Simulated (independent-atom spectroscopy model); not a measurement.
**SrP₂Rh₂: ion backscattering**

Material: SrP₂Rh₂, density 6.394 g/cm³ (from a DFT-relaxed cell). Calculated for a thin film: kinematic factor at the mean atomic weight, Rutherford cross section in the laboratory frame with L'Ecuyer screening, area = atoms × cross section. Energy loss, isotope splitting and nuclear resonances are left out, resolution is ideal, and atoms about as light as the ion give no peak.

Conditions: 1 MeV ⁴He ions, scattering angle 170°.

```tsv
energy (keV)	assignment	relative intensity	kinematic factor	cross section (b/sr)
597	P	10.9	0.5970	1.14
834	Sr	35.7	0.8340	7.47
857	Rh	100.0	0.8569	10.5
```

Question: How do the shares of the listed intensity compare with the atomic fractions?

Answer: Rh: 68.2 % of the intensity, 40.0 % of the atoms; Sr: 24.4 % of the intensity, 20.0 % of the atoms; P: 7.4 % of the intensity, 40.0 % of the atoms. The Rutherford cross section grows roughly as Z².
